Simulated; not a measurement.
## Energy, volume and coordination in SbI3

Theory: DFT PBE, scalar-relativistic, plane waves, PAW. All cells share a 420 eV cutoff and Γ-centred k meshes spaced at most about 0.3 Å⁻¹ (about 0.25 or finer for metals, 2π included). No spin polarisation.

All energies are static (0 K, no zero-point motion). Rows are sorted by volume; energies count from the lowest form computed. Coordination counts I atoms around Sb (those within 1.25 times the shortest such distance or 1.15 times the sum of covalent radii).

```tsv
row	form	source	atoms	coordination	V (Å³/atom)	gap on mesh (eV)	ΔE (meV/atom)
1	R-3	COD	8	Sb 6	49.1	2.15	0
2	P6_3cm	invented	8	Sb 6	53.7	2.47	21
3	ReO3 type, Pm-3m	invented	4	Sb 6	55.1	0	?
4	P6_3/m	invented	8	Sb 6	57.6	1.94	97
5	R3	invented	4	Sb 3	61.7	2.50	83
6	P6	invented	8	Sb 3	73.2	2.74	67
```

The cell of row 3:

```cif
data_structure
_symmetry_space_group_name_H-M 'P 1'
_symmetry_Int_Tables_number 1
_cell_length_a 6.0418
_cell_length_b 6.0418
_cell_length_c 6.0418
_cell_angle_alpha 90.000
_cell_angle_beta 90.000
_cell_angle_gamma 90.000
_cell_volume 220.54
loop_
_atom_site_label
_atom_site_type_symbol
_atom_site_fract_x
_atom_site_fract_y
_atom_site_fract_z
_atom_site_occupancy
Sb1 Sb 0.00000 0.00000 0.00000 1
I1 I 0.50000 0.00000 0.00000 1
I2 I 0.00000 0.50000 0.00000 1
I3 I 0.00000 0.00000 0.50000 1
```

**Question.** Estimate the missing energy, and say where the row ranks.

**Answer.** 169 meV/atom, which puts it above row 4, the highest in the table. Counting I atoms around Sb, row 3 and the lowest form (row 1) both have Sb 6.

The lowest form is a structure that the Crystallography Open Database (COD) lists.

Weakly bound directions are ill-defined at this level, which has no dispersion term (R-3, P6_3cm, P6, R3, P6_3/m), and this can change margins and order among such cells. Spin–orbit coupling, which can matter for I and Sb, is left out. Kohn–Sham gaps at this level usually fall short of measured ones. The missing spin–orbit coupling can work the other way here. The zero gap of Pm-3m may come from the functional, which often closes small gaps. Cells relaxed within their symmetry can be saddle points. Some structure types and database cells were kept out of the candidates from the start, so a known form may be missing.
